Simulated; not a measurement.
Crystal: LaSb.

```xyz
2
Lattice="0.0000 3.2450 3.2450 3.2450 0.0000 3.2450 3.2450 3.2450 0.0000" Properties=species:S:1:pos:R:3 pbc="T T T"
La    0.0000    0.0000    0.0000
Sb    3.2450    3.2450    3.2450
```

Base run:

| Quantity | Value |
| --- | --- |
| Program | unnamed code |
| Functional | r2SCAN |
| Potentials or basis | built-in PAW |
| Cutoff | 500 eV |
| Density cutoff | 2000 eV |
| k mesh | 7 × 7 × 7 |
| Occupations | fermi-dirac, width 0.05 eV |
| Spin | no spin polarisation |

Its results: band gap on the k mesh none (metal or under the smearing width); pressure 2.0 GPa.

Problem. The run is repeated on the same cell with these changes: functional from r2SCAN to BLYP; cutoff from 500 eV to 420 eV; density cutoff from 2000 eV to 1680 eV. What comes out?

Solution. Band gap on the k mesh none (metal or under the smearing width); pressure 4.7 GPa.

Caveats: the PAW data sets come from PBE, with cores solved anew for the run's functional, which leaves a small shift of forces and pressure; the magnetic or orbital state may not be the lowest (some runs); the potentials were made for another functional, which shifts forces and pressure (some runs).

Not every run made on this cell is shown here.

Wall time of the runs with 2 atoms in the input: BLYP band structure, 8.7 s; r2SCAN band structure, 22 s. They ran on 2 threads of AMD EPYC 7571. Launch command: `dft run input.yaml --threads 2 --pin off --max-ram 5632MiB --backend cpu --events-out ev --progress --plain --runs-dir out`. This isn't a like-for-like benchmark. The hosts were shared, and the program was a development build.
